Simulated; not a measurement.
**TaF3, one cell by several methods**

```yaml
crystal:
  lattice:
    - [3.90120, 0.00000, 0.00000]
    - [0.00000, 3.90120, 0.00000]
    - [0.00000, 0.00000, 3.90120]
  atoms:
    - { symbol: Ta, position: [0.00000, 0.00000, 0.00000] }
    - { symbol: F, position: [0.50000, 0.00000, 0.00000] }
    - { symbol: F, position: [0.00000, 0.50000, 0.00000] }
    - { symbol: F, position: [0.00000, 0.00000, 0.50000] }
```

Atom numbers follow the list: Ta1, F2, F3, F4.

The geometry is COD entry 2311073, unchecked; take it as a test cell.

No spin–orbit coupling, which matters for the heavy atoms here.

Methods: DFT, PBE, PAW with the program's default frozen-core files, scalar-relativistic; DFT, PBE, all-electron LAPW, scalar-relativistic.

For PAW: a Γ-centred 7×7×7 k mesh, Fermi–Dirac smearing of 0.03 eV, cutoff 420 eV, no spin polarisation. LAPW targets a basis error of 1 meV/atom. The runs share mesh, smearing and spin set-up. Plane-wave (PAW) pressures include the program's estimate of the Pulay term.

Stress and pressure are positive in compression.

Levels count from the Fermi level.

PAW results:

```
                      quantity     PAW
                pressure (GPa)   25.71
highest filled level at R (eV)  -8.631
  lowest empty level at R (eV)   1.770
highest filled level at X (eV)  -1.152
  lowest empty level at X (eV)   0.363
```

Q: What does LAPW (all electrons) give for the same quantities?

A: 
| quantity | LAPW |
| --- | --- |
| pressure (GPa) | 25.69 |
| highest filled level at R (eV) | -8.632 |
| lowest empty level at R (eV) | 1.770 |
| highest filled level at X (eV) | -1.152 |
| lowest empty level at X (eV) | 0.363 |

Of two timed runs behind this (inputs of 4 atoms), the shorter took 45 s of wall time and the longer 93 s, on one thread of Arm Neoverse V1. Launch command: `dft run input.yaml --threads 1 --pin off --max-ram 4096MiB --backend cpu --events-out ev --progress --plain --runs-dir out`. The hosts were shared with other jobs. The program was a development build.
